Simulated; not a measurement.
# MgPd (Pm-3m), a vibration from a frozen displacement

The calculation used DFT r2SCAN, scalar-relativistic, plane waves, PAW. Cutoff 500 eV, Γ-centred 16×16×16 k-points, Gaussian smearing of 0.15 eV. No spin polarisation. Energies are free energies at this smearing, counted from the undisturbed cell; pressure is positive in compression.

Zero of the scan (as given, not relaxed at this level; it stands at -0.5 GPa, and it needn't be the usual structure):

```xyz
2
Lattice="3.1600 0.0000 0.0000 0.0000 3.1600 0.0000 0.0000 0.0000 3.1600" Properties=species:S:1:pos:R:3 pbc="T T T"
Mg    0.0000    0.0000    0.0000
Pd    1.5800    1.5800    1.5800
```

Every Pd atom is moved by x along the Cartesian unit vector (-0.577, -0.577, -0.577); the cell and all other atoms stay fixed. The cell's volume is 31.55 Å³; the moved atoms weigh 106.420 u together and the others 24.305 u. Some rows repeat others by symmetry and weren't run.

```csv
x (Å),ΔE (meV/cell),total force on the moved atoms along the move (eV/Å),pressure (GPa)
-0.5000,657.19,3.1984,9.0126
-0.4375,478.24,2.5489,6.5778
-0.3750,336.23,2.0116,4.5668
-0.3125,224.97,1.5613,2.9350
-0.2500,139.67,1.1776,1.6463
-0.1875,76.73,0.8432,0.6720
-0.1250,33.53,0.5437,-0.0093
-0.0625,8.30,0.2664,-0.4123
0.0000,0.00,0.0000,-0.5457
0.0625,8.30,-0.2664,-0.4123
0.1250,33.53,-0.5437,-0.0093
0.1875,76.73,-0.8432,0.6720
0.2500,139.67,-1.1776,1.6463
0.3125,224.97,-1.5613,2.9350
0.3750,336.23,-2.0116,4.5668
0.4375,478.24,-2.5489,6.5778
0.5000,657.19,-3.1984,9.0126
```

Problem. What frequency belongs to this motion?

Solution. The force constant is k = −dF/dx = 4.262 eV/Å², from the parabola through x = -0.0625, 0 and 0.0625. In every cell the moved atoms swing against the rest, so the mass is μ = m₁m₂/(m₁ + m₂) = 19.786 u, and ν̃ = 521.5 cm⁻¹ × √(|k|/μ) = 242 cm⁻¹. To first order in x, and within 1 %, the force on every atom lies along the move and, within each of the two groups, in proportion to the atom's mass, so this is itself a mode at the zone centre of this cell.

Problem. How far does the harmonic law reach?

Solution. At x = -0.500 Å, kx²/2 = 532.78 meV against the computed 657.19 meV (+23.4 %): the well stiffens in this direction at large amplitude.

Problem. The pressure changes with x². What does that say about the frequency under compression?

Solution. With E = k(V)x²/2, k ∝ V^(−2γ) and x scaling with the cell as V^(1/3), P − P0 = −∂E/∂V = (2γ − 2/3) ΔE/V. At x = 0.1250 Å, V(P − P0) = 31.55 × 0.53648 / 160.2 eV = 105.66 meV and ΔE = 33.53 meV, so γ = 1/3 + V(P − P0)/(2ΔE) = 1.91. This is the Grüneisen parameter of the motion under uniform scaling of the cell: shrinking the cell evenly by 1 % in volume raises the frequency by about 1.91 %.

In a metal these slopes depend on the k mesh and the smearing.

Timing: 9 of the runs behind this (r2SCAN single point; inputs of 2 atoms) took 12 to 54 s of wall time each (median 40 s), on one thread of Arm Neoverse V1 or Arm Neoverse V2. Launch command: `dft run input.yaml --threads 1 --pin off --max-ram 2560MiB --backend cpu --events-out ev --progress --plain --runs-dir out`. The hosts were shared with other jobs. The program was a development build.
